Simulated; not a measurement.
## ScF3: the effect of Hubbard term

ScF3:

```
Sc F
1.0
     4.01245    0.00000    0.00000
     0.00000    4.01245    0.00000
     0.00000    0.00000    4.01245
Sc F
1 3
Cartesian
  0.0000 0.0000 0.0000
  0.0000 0.0000 2.0062
  0.0000 2.0062 0.0000
  2.0062 0.0000 0.0000
```

Alike in all runs:

| Item | Value |
| --- | --- |
| Program | unnamed code |
| Task | projected density of states |
| Functional | r2SCAN |
| Potentials or basis | built-in PAW |
| Cutoff | 500 eV (not typed: the program's choice for these potentials) |
| k mesh | 7 × 7 × 7 |
| Occupations | fermi-dirac, width 0.05 eV |
| Spin | no spin polarisation |
| Hubbard projectors | ortho-atomic (the default) |
| Double counting | fll (the default) |

```tsv
Hubbard term	gap on the mesh (eV)	pressure (GPa)
none	7.09	1.4
Sc d U = 1 eV	7.33	2.1
Sc d U = 2 eV	?	?
Sc d U = 3 eV	7.85	3.7
Sc d U = 4 eV	8.13	4.5
Sc d U = 5 eV	8.42	5.4
Sc d U = 6 eV	8.40	6.2
Sc d U = 8 eV	8.33	8.0
```

Question: What does the run with Hubbard term Sc d U = 2 eV give?

Answer: gap on the mesh 7.59 eV; pressure 2.9 GPa.

Worked out: A parabola through the other rows of the gap on the mesh, of slope 0.282 eV per eV there, gives 7.70 eV, against the run's 7.59. A straight line through the other rows of the pressure, of slope 0.825 GPa per eV, gives 2.9 GPa, against the run's 2.9.

Caveats: odd divisions of the mesh miss points on the zone boundary, where band edges often lie, so the gap on the mesh can be too wide; the PAW data sets come from PBE, with cores solved anew for the run's functional, which leaves a small shift of forces and pressure; the density of states is complete only up to the lowest level of the last band computed.

A k mesh can miss the band edges.

Timing: 8 timed runs behind this (inputs of 4 atoms) took 5 to 5.8 s of wall time each (median 5.6 s), on 2 threads of Arm Neoverse V2. Launch command: `dft run input.yaml --threads 2 --pin off --max-ram 5632MiB --backend cpu --events-out ev --progress --plain --runs-dir out`. The hosts were shared, so the times are rough. The program was a development build.
